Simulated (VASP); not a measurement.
# BaSi2 in VASP: convergence with ENCUT

Crystal: BaSi2.

```
CELL_PARAMETERS angstrom
4.06203 0.00000 0.00000
-2.03101 3.51782 0.00000
0.00000 0.00000 5.40911
ATOMIC_POSITIONS crystal
Ba 0.99468 0.99353 0.99994
Si 0.33437 0.66328 0.43823
Si 0.66298 0.33079 0.56291
```

The cell is a database's computed one.

The cell isn't the ideal one: atoms moved at random, drawn with an rms of 0.02 Å.

```yaml
Program: VASP 6.6.1
Task: single point
Functional: r2SCAN
Potentials_or_basis: VASP PAW PBE potentials, release 64 (Ba_sv, Si)
Cutoff: 200 eV
k_mesh: 6 × 6 × 4
Occupations: gaussian, width 0.02 eV
Spin: no spin polarisation
```

These are the settings of the first run; the series varies ENCUT, with any setting tied to it.

Hardware: 1 thread of Intel(R) Xeon(R) Platinum 8375C CPU @ 2.90GHz (Ice Lake), on a shared host.

Q: The values tried are 200 eV, 250 eV, 300 eV, 350 eV, 400 eV, 450 eV, 500 eV, 600 eV, 800 eV, loosest first. From which on does the largest force stay within 0.005 eV/Å of the tightest run that finished?

A: From 250 eV on.

```csv
ENCUT,"energy less the tightest run, at zero smearing (meV/atom)",largest force (eV/Å),SCF cycles,CPU time (s),peak memory (GiB)
200 eV,11.18,0.204,19,92,0.14
250 eV,4.66,0.216,20,93,0.16
300 eV,1.13,0.220,19,94,0.18
350 eV,0.12,0.220,20,220,0.2
400 eV,-0.12,0.221,19,220,0.21
450 eV,-0.07,0.221,20,240,0.22
500 eV,0.06,0.221,21,340,0.25
600 eV,0.18,0.221,20,270,0.31
800 eV,0.00,0.221,20,540,0.41
```

Against the tightest run, the energy stays within 1 meV/atom from 350 eV on. The tightest run that finished is the yardstick and may itself not be fully converged.

Caveat, for the tightest run too: the PAW data sets were made with another functional, which shifts forces and pressure a little. The run has no spin-orbit coupling, so splittings on Ba are missing.
